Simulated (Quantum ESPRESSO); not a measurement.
# TaTi (Cmmm) in Quantum ESPRESSO: reference runs

How does TaTi come out in PBEsol? The cell is run as given and disturbed.

Program: Quantum ESPRESSO 7.5. These are calculated values, not measurements. Logs are shortened: lines on timing, memory, paths and dates and some standing lists are left out, and cuts for length are marked.

### Step 1. The structure

It takes space group Cmmm (No. 65, orthorhombic). The conventional cell has a = 3.266 Å, b = 4.595 Å, c = 4.684 Å, α = 90.00°, β = 90.00°, γ = 90.00°. Ta (site symmetry mmm) has 4 Ta at 2.82 Å and 4 Ti at 2.86 Å as nearest neighbours. Around Ti (site symmetry mmm) lie 4 Ti at 2.82 Å and 4 Ta at 2.86 Å.

The cell comes from a database or a generator and needn't be the stable form of this composition.

### Step 2. Single point, PBEsol

The input, pw.in:

```
&CONTROL
  calculation = 'scf'
  prefix = 'pwscf'
  outdir = './tmp'
  pseudo_dir = './pseudo'
  tprnfor = .true.
  tstress = .true.
  disk_io = 'low'
/
&SYSTEM
  ibrav = 0
  celldm(1) = 8
  nat = 2
  ntyp = 2
  ecutwfc = 56
  ecutrho = 448
  nbnd = 19
  occupations = 'smearing'
  smearing = 'fd'
  degauss = 0.00367493
/
&ELECTRONS
  conv_thr = 4d-10
  electron_maxstep = 120
  mixing_beta = 0.5
/
ATOMIC_SPECIES
Ta   180.9479 ta_pbesol_v1.uspp.F.UPF
Ti    47.8670 ti_pbesol_v1.4.uspp.F.UPF
CELL_PARAMETERS alat
  0.3857109776642  -0.5427039852301   0.0000000000000
  0.3857109776642   0.5427039852301   0.0000000000000
  0.0000000000000   0.0000000000000   1.1064650445753
ATOMIC_POSITIONS crystal
Ta     0.0000000000    0.0000000000    0.0000000000
Ti     0.5000000000    0.5000000000    0.5000000000
K_POINTS automatic
10 10 6 0 0 0
```

The input, pp_density.in:

```
&INPUTPP
  prefix = 'pwscf'
  outdir = './tmp'
  filplot = 'density.dat'
  plot_num = 0
/
&PLOT
  nfile = 1
  filepp(1) = 'density.dat'
  iflag = 3
  output_format = 6
  fileout = 'density.cube'
/
```

The input, pp_potential.in:

```
&INPUTPP
  prefix = 'pwscf'
  outdir = './tmp'
  filplot = 'potential.dat'
  plot_num = 11
/
&PLOT
  nfile = 1
  filepp(1) = 'potential.dat'
  iflag = 3
  output_format = 6
  fileout = 'potential.cube'
/
```

Potentials or basis: GBRV 1.5 PBEsol.

Started as:

```sh
$ OMP_NUM_THREADS=1 mpirun -n 2 pw.x -nk 2 -in pw.in > pw.out
$ OMP_NUM_THREADS=1 mpirun -n 1 pp.x -in pp_density.in > pp_density.out
$ OMP_NUM_THREADS=1 mpirun -n 1 pp.x -in pp_potential.in > pp_potential.out
```

pw.out:

```text
This program is part of the open-source Quantum ESPRESSO suite
     for quantum simulation of materials; please cite
[... 13 lines left out ...]
     --------------------
     sticks:   dense  smooth     PW     G-vecs:    dense   smooth      PW
     Sum         945     475    159                37935    13437    2503

     Using Slab Decomposition

     bravais-lattice index     =            0
     lattice parameter (alat)  =       8.0000  a.u.
     unit-cell volume          =     237.1716 (a.u.)^3
     number of atoms/cell      =            2
     number of atomic types    =            2
     number of electrons       =        25.00
     number of Kohn-Sham states=           19
     kinetic-energy cutoff     =      56.0000  Ry
     charge density cutoff     =     448.0000  Ry
     scf convergence threshold =      4.0E-10
     mixing beta               =       0.5000
     number of iterations used =            8  plain     mixing
     Exchange-correlation= SLA  PW   PSX  PSC
                           (   1   4  10   8   0   0   0)

     celldm(1)=   8.000000  celldm(2)=   0.000000  celldm(3)=   0.000000
     celldm(4)=   0.000000  celldm(5)=   0.000000  celldm(6)=   0.000000

     crystal axes: (cart. coord. in units of alat)
               a(1) = (   0.385711  -0.542704   0.000000 )
               a(2) = (   0.385711   0.542704   0.000000 )
               a(3) = (   0.000000   0.000000   1.106465 )

     reciprocal axes: (cart. coord. in units 2 pi/alat)
               b(1) = (  1.296307 -0.921313  0.000000 )
               b(2) = (  1.296307  0.921313 -0.000000 )
               b(3) = ( -0.000000  0.000000  0.903779 )

     PseudoPot. # 1 for Ta read from file:
     ta_pbesol_v1.uspp.F.UPF
     Pseudo is Ultrasoft + core correction, Zval = 13.0
     Generated by new atomic code, or converted to UPF format
     Using radial grid of  921 points,  7 beta functions with:
                l(1) =   0
                l(2) =   0
                l(3) =   1
                l(4) =   1
                l(5) =   2
                l(6) =   2
                l(7) =   3
     Q(r) pseudized with  6 coefficients,  rinner =    1.300   1.300   1.300
                                                       1.300   1.300   1.300
                                                       1.300

     PseudoPot. # 2 for Ti read from file:
     ti_pbesol_v1.4.uspp.F.UPF
     Pseudo is Ultrasoft + core correction, Zval = 12.0
     Generated by new atomic code, or converted to UPF format
     Using radial grid of  851 points,  6 beta functions with:
                l(1) =   0
                l(2) =   0
                l(3) =   1
                l(4) =   1
                l(5) =   2
                l(6) =   2
     Q(r) pseudized with  6 coefficients,  rinner =    1.000   1.000   1.000
                                                       1.000   1.000

     atomic species   valence    mass     pseudopotential
     Ta               13.00   180.94790     Ta( 1.00)
     Ti               12.00    47.86700     Ti( 1.00)

      8 Sym. Ops., with inversion, found

   Cartesian axes

     site n.     atom                  positions (alat units)
         1        Ta     tau(   1) = (   0.0000000   0.0000000   0.0000000  )
         2        Ti     tau(   2) = (   0.3857110   0.0000000   0.5532325  )

     number of k points=   124  Fermi-Dirac smearing, width (Ry)=  0.0037

     Number of k-points >= 100: set verbosity='high' to print them.

     Dense  grid:    37935 G-vectors     FFT dimensions: (  36,  36,  60)

     Smooth grid:    13437 G-vectors     FFT dimensions: (  25,  25,  45)

     Check: negative core charge=   -0.000002

     Initial potential from superposition of free atoms

     starting charge      23.9989, renormalised to      25.0000

     negative rho (up, down):  9.805E-02 0.000E+00
     Starting wfcs are   23 randomized atomic wfcs

     Self-consistent Calculation

     iteration #  1     ecut=    56.00 Ry     beta= 0.50
     Davidson diagonalization with overlap
     ethr =  1.00E-02,  avg # of iterations =  2.5

     negative rho (up, down):  9.665E-02 0.000E+00

     total energy              =    -258.44144938 Ry
     estimated scf accuracy    <       4.23879438 Ry

     iteration #  2     ecut=    56.00 Ry     beta= 0.50
     Davidson diagonalization with overlap
     ethr =  1.00E-02,  avg # of iterations =  4.7

     negative rho (up, down):  9.754E-02 0.000E+00

     total energy              =    -260.33731153 Ry
     estimated scf accuracy    <      12.82259200 Ry

     iteration #  3     ecut=    56.00 Ry     beta= 0.50
     Davidson diagonalization with overlap
     ethr =  1.00E-02,  avg # of iterations =  2.7

     negative rho (up, down):  9.753E-02 0.000E+00

     total energy              =    -261.18538807 Ry
     estimated scf accuracy    <       1.95273422 Ry

     iteration #  4     ecut=    56.00 Ry     beta= 0.50
     Davidson diagonalization with overlap
     ethr =  7.81E-03,  avg # of iterations =  1.0

     negative rho (up, down):  9.786E-02 0.000E+00

     total energy              =    -260.89088806 Ry
     estimated scf accuracy    <       2.09163200 Ry

     iteration #  5     ecut=    56.00 Ry     beta= 0.50
     Davidson diagonalization with overlap
     ethr =  7.81E-03,  avg # of iterations =  1.5

     negative rho (up, down):  9.845E-02 0.000E+00

     total energy              =    -260.77244310 Ry
     estimated scf accuracy    <       0.53037918 Ry
[... 73 lines left out ...]
     iteration # 14     ecut=    56.00 Ry     beta= 0.50
     Davidson diagonalization with overlap
     ethr =  1.12E-08,  avg # of iterations =  2.3

     negative rho (up, down):  9.853E-02 0.000E+00

     total energy              =    -260.89039403 Ry
     estimated scf accuracy    <       0.00000554 Ry

     iteration # 15     ecut=    56.00 Ry     beta= 0.50
     Davidson diagonalization with overlap
     ethr =  1.12E-08,  avg # of iterations =  1.2

     negative rho (up, down):  9.853E-02 0.000E+00

     total energy              =    -260.89039446 Ry
     estimated scf accuracy    <       0.00000002 Ry

     iteration # 16     ecut=    56.00 Ry     beta= 0.50
     Davidson diagonalization with overlap
     ethr =  7.68E-11,  avg # of iterations =  3.7

     negative rho (up, down):  9.853E-02 0.000E+00

     total energy              =    -260.89039447 Ry
     estimated scf accuracy    <          4.8E-09 Ry

     iteration # 17     ecut=    56.00 Ry     beta= 0.50
     Davidson diagonalization with overlap
     ethr =  1.92E-11,  avg # of iterations =  1.8

     negative rho (up, down):  9.853E-02 0.000E+00

     End of self-consistent calculation

     Number of k-points >= 100: set verbosity='high' to print the bands.

     the Fermi energy is    15.8940 ev

!    total energy              =    -260.89039447 Ry
     estimated scf accuracy    <          2.9E-11 Ry
     smearing contrib. (-TS)   =      -0.00251035 Ry
     internal energy E=F+TS    =    -260.88788412 Ry

     The total energy is F=E-TS. E is the sum of the following terms:
     one-electron contribution =     -55.29202489 Ry
     hartree contribution      =      38.12717309 Ry
     xc contribution           =     -59.88723943 Ry
     ewald contribution        =    -183.83579288 Ry

     convergence has been achieved in  17 iterations

     negative rho (up, down):  9.853E-02 0.000E+00

     Forces acting on atoms (cartesian axes, Ry/au):

     atom    1 type  1   force =     0.00000000    0.00000000    0.00000000
     atom    2 type  2   force =     0.00000000    0.00000000    0.00000000

     Total force =     0.000000     Total SCF correction =     0.000000

     Computing stress (Cartesian axis) and pressure

     negative rho (up, down):  9.853E-02 0.000E+00
          total   stress  (Ry/bohr**3)                   (kbar)     P=      -44.11
  -0.00030958  -0.00000000   0.00000000          -45.54       -0.00        0.00
  -0.00000000  -0.00022522   0.00000000           -0.00      -33.13        0.00
   0.00000000   0.00000000  -0.00036469            0.00        0.00      -53.65

=------------------------------------------------------------------------------=
   JOB DONE.
=------------------------------------------------------------------------------=
```

pp_potential.out:

```text
This program is part of the open-source Quantum ESPRESSO suite
     for quantum simulation of materials; please cite
         "P. Giannozzi et al., J. Phys.:Condens. Matter 21 395502 (2009);
         "P. Giannozzi et al., J. Phys.:Condens. Matter 29 465901 (2017);
         "P. Giannozzi et al., J. Chem. Phys. 152 154105 (2020);
     in publications or presentations arising from this work. More details at

     IMPORTANT: XC functional enforced from input :
     Exchange-correlation= PBESOL
                           (   1   4  10   8   0   0   0)
     Any further DFT definition will be discarded
     Please, verify this is what you really want

     G-vector sticks info
     --------------------
     sticks:   dense  smooth     PW     G-vecs:    dense   smooth      PW
     Sum         945     475    159                37935    13437    2503

     Using Slab Decomposition

     Check: negative core charge=   -0.000002

     negative rho (up, down):  9.853E-02 0.000E+00

     Calling punch_plot, plot_num =  11
     Writing data to file  potential.dat
     Reading data from file  potential.dat

     Writing data to be plotted to file potential.cube
     Plot Type: 3D                     Output format: Gaussian cube

=------------------------------------------------------------------------------=
   JOB DONE.
=------------------------------------------------------------------------------=
```

Run time: 23 s. Hardware: 2 MPI ranks of AMD EPYC 9R45 (Zen 5), shared host; peak memory 0.42 GiB.

Results:

```
Free energy            : -3549.5946 eV
Pressure               : -4.4 GPa
Band gap on the k mesh : none (metal or under the smearing width)
```

Stress tensor (GPa, compression positive):
```
-4.55  0.00  0.00
 0.00 -3.31  0.00
 0.00  0.00 -5.36
```

The run has no spin-orbit coupling, so splittings on Ta are missing.

### Step 3. Single point, PBEsol (atoms moved at random, drawn with an rms of 0.05 Å)

The input, pw.in:

```
&CONTROL
  calculation = 'scf'
  prefix = 'pwscf'
  outdir = './tmp'
  pseudo_dir = './pseudo'
  tprnfor = .true.
  tstress = .true.
  disk_io = 'nowf'
/
&SYSTEM
  ibrav = 0
  nat = 2
  ntyp = 2
  ecutwfc = 56
  ecutrho = 448
  nbnd = 19
  occupations = 'smearing'
  smearing = 'fd'
  degauss = 0.00367493
/
&ELECTRONS
  conv_thr = 4d-10
  electron_maxstep = 120
  mixing_beta = 0.5
/
ATOMIC_SPECIES
Ta   180.9479 ta_pbesol_v1.uspp.F.UPF
Ti    47.8670 ti_pbesol_v1.4.uspp.F.UPF
CELL_PARAMETERS angstrom
   1.6328756750   -2.2974926500    0.0000000000
   1.6328756750    2.2974926500    0.0000000000
   0.0000000000    0.0000000000    4.6841286900
ATOMIC_POSITIONS crystal
Ta     0.0138400000   -0.0005490000   -0.0003490000
Ti     0.5049970000    0.5029690000    0.5008440000
K_POINTS automatic
10 10 6 0 0 0
```

Potentials or basis: GBRV 1.5 PBEsol.

Started as:

```sh
$ OMP_NUM_THREADS=1 mpirun -n 2 pw.x -nk 2 -in pw.in > pw.out
```

Run time: 39 s. Hardware: 2 MPI ranks of AMD EPYC 9R45 (Zen 5), shared host; peak memory 0.5 GiB.

Results (log left out):

* Free energy: -3549.5945 eV
* Pressure: -4.4 GPa
* Largest force: 0.034 eV/Å
* Band gap on the k mesh: none (metal or under the smearing width)

Forces in eV/Å, atoms in the order of the input:
```
Ta  -0.032 -0.001  0.009
Ti   0.032  0.001 -0.009
```

Stress tensor (GPa, compression positive):
```
-4.54  0.01 -0.01
 0.01 -3.29  0.00
-0.01  0.00 -5.38
```

Levels at points of the mesh, in eV from the Fermi level:
```tsv
k point	band 10	band 11	band 12	band 13	band 14	band 15
(0.00, 0.00, 0.00)	-3.43	-1.07	0.80	0.86	1.03	1.22
(0.00, 0.00, -0.50)	-4.01	-0.61	-0.19	0.17	0.37	2.39
(0.00, -0.50, 0.00)	-1.64	-1.62	-0.71	-0.56	0.08	2.54
(0.00, -0.50, -0.50)	-3.38	-1.19	-0.62	1.19	1.62	2.79
(-0.50, -0.50, 0.00)	-2.99	-2.65	-0.85	1.50	3.01	3.63
(-0.50, -0.50, -0.50)	-2.01	-1.56	-0.91	1.17	1.21	1.73
(0.50, 0.00, 0.00)	-1.64	-1.63	-0.71	-0.56	0.08	2.55
(0.50, 0.00, 0.50)	-3.38	-1.19	-0.62	1.19	1.62	2.79
```

The run has no spin-orbit coupling, so splittings on Ta are missing.
